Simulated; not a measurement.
Energy landscape near a MgF2 structure

All numbers below come from DFT PBE, scalar-relativistic, plane waves, PAW.

Settings: cutoff 420 eV, Γ-centred mesh 6×6×8 on the computed 6-atom cell, Gaussian smearing of 0.02 eV; no spin polarisation.

Reference cell:

```
CELL_PARAMETERS angstrom
4.62130 0.00000 0.00000
0.00000 4.62130 0.00000
0.00000 0.00000 3.01590
ATOMIC_POSITIONS crystal
Mg 0.00000 0.00000 0.00000
Mg 0.50000 0.50000 0.50000
F 0.30280 0.30280 0.00000
F 0.19720 0.80280 0.50000
F 0.69720 0.69720 0.00000
F 0.80280 0.19720 0.50000
```

Each variant moves atoms of this cell by the vectors given, if any (Å), and then applies a symmetric strain (tensor components, Cartesian axes). The reference cell isn't relaxed at this level. Energies are per atom at zero smearing, counted from the reference cell. Pressure is positive in compression.

1. strain (xx yy zz yz xz xy, %) 1.30 1.30 10.30 0.00 0.00 0.00; moves: Mg1 (0.000, 0.000, -0.247); Mg2 (0.000, 0.000, -0.247); F3 (-0.155, -0.155, 0.123); F4 (0.155, -0.155, 0.123); F5 (0.155, 0.155, 0.123); F6 (-0.155, 0.155, 0.123)
2. strain (xx yy zz yz xz xy, %) 1.09 -4.41 -2.41 -1.32 -1.60 1.24; moves: Mg1 (-0.017, -0.007, 0.004); Mg2 (0.007, 0.004, 0.025); F3 (-0.010, 0.030, -0.022); F4 (0.017, -0.016, -0.018); F5 (-0.012, -0.024, -0.015); F6 (0.015, 0.013, 0.027)
3. no strain; moves: Mg2 (-0.151, -0.332, -0.087)
4. strain (xx yy zz yz xz xy, %) 3.10 3.84 3.86 0.46 0.24 -0.47; moves: Mg1 (0.005, -0.025, -0.006); Mg2 (0.015, -0.017, 0.006); F3 (-0.010, 0.009, 0.006); F4 (-0.009, 0.013, 0.040); F5 (0.016, 0.001, -0.012); F6 (-0.018, 0.018, -0.033)
5. strain (xx yy zz yz xz xy, %) -2.44 -2.44 -3.94 0.00 0.00 0.00; moves: F3 (0.037, -0.004, 0.000); F4 (0.004, 0.037, 0.000); F5 (-0.037, 0.004, 0.000); F6 (-0.004, -0.037, 0.000)
6. no strain; moves: Mg2 (0.000, 0.225, 0.000)
7. strain (xx yy zz yz xz xy, %) 2.52 0.55 1.59 0.00 0.00 -0.33; moves: Mg1 (0.000, 0.000, 0.005); Mg2 (0.000, 0.000, 0.053); F3 (-0.008, 0.074, 0.019); F4 (-0.027, -0.023, -0.048); F5 (0.008, -0.074, 0.019); F6 (0.027, 0.023, -0.048)
8. strain (xx yy zz yz xz xy, %) 0.11 0.11 -2.89 0.00 0.00 0.00; moves: Mg1 (0.000, 0.000, 0.053); Mg2 (0.000, 0.000, 0.053); F3 (0.214, 0.214, -0.026); F4 (-0.214, 0.214, -0.026); F5 (-0.214, -0.214, -0.026); F6 (0.214, -0.214, -0.026)
9. strain (xx yy zz yz xz xy, %) -2.42 -2.42 3.58 0.00 0.00 0.00; moves: F3 (0.217, 0.217, 0.000); F4 (-0.217, 0.217, 0.000); F5 (-0.217, -0.217, 0.000); F6 (0.217, -0.217, 0.000)
10. no strain; moves: F4 (0.039, 0.002, 0.022)
11. strain (xx yy zz yz xz xy, %) 4.48 3.43 5.37 -0.51 0.38 -0.02; moves: Mg1 (-0.114, 0.035, 0.131); Mg2 (-0.089, -0.065, -0.103); F3 (0.071, 0.259, 0.193); F4 (0.018, -0.102, -0.168); F5 (-0.078, 0.182, -0.031); F6 (0.193, -0.308, -0.021)
12. strain (xx yy zz yz xz xy, %) 0.09 -4.89 2.13 -1.99 0.00 0.00; moves: Mg1 (-0.018, 0.064, 0.088); Mg2 (0.018, 0.064, 0.088); F3 (-0.081, 0.028, -0.177); F4 (0.081, 0.028, -0.177); F5 (0.006, -0.092, 0.090); F6 (-0.006, -0.092, 0.090)

The reference cell has pressure 6.22 GPa, largest force 0.054 eV/Å and gap 7.24 eV.

Question: Order the variants by energy, lowest first.

Answer: 4 (-0.7 meV/atom), 10 (1.0 meV/atom), 7 (2.5 meV/atom), 6 (49.7 meV/atom), 2 (57.2 meV/atom), 5 (82.4 meV/atom), 12 (84.5 meV/atom), 3 (140.0 meV/atom), 1 (158.4 meV/atom), 11 (401.5 meV/atom), 9 (544.8 meV/atom), 8 (646.5 meV/atom).

Question: Order them by pressure, highest first.

Answer: 8 (40.70 GPa), 9 (28.98 GPa), 5 (20.11 GPa), 2 (14.91 GPa), 12 (12.16 GPa), 11 (11.14 GPa), 3 (10.48 GPa), 6 (7.89 GPa), 10 (6.15 GPa), 1 (3.32 GPa), 7 (1.90 GPa), 4 (-3.98 GPa).

Time and hardware: 13 timed runs behind this (PBE single point; inputs of 6 atoms) took 5.3 to 36 s of wall time each (median 25 s), on one thread (processor not recorded). The program was a development build.
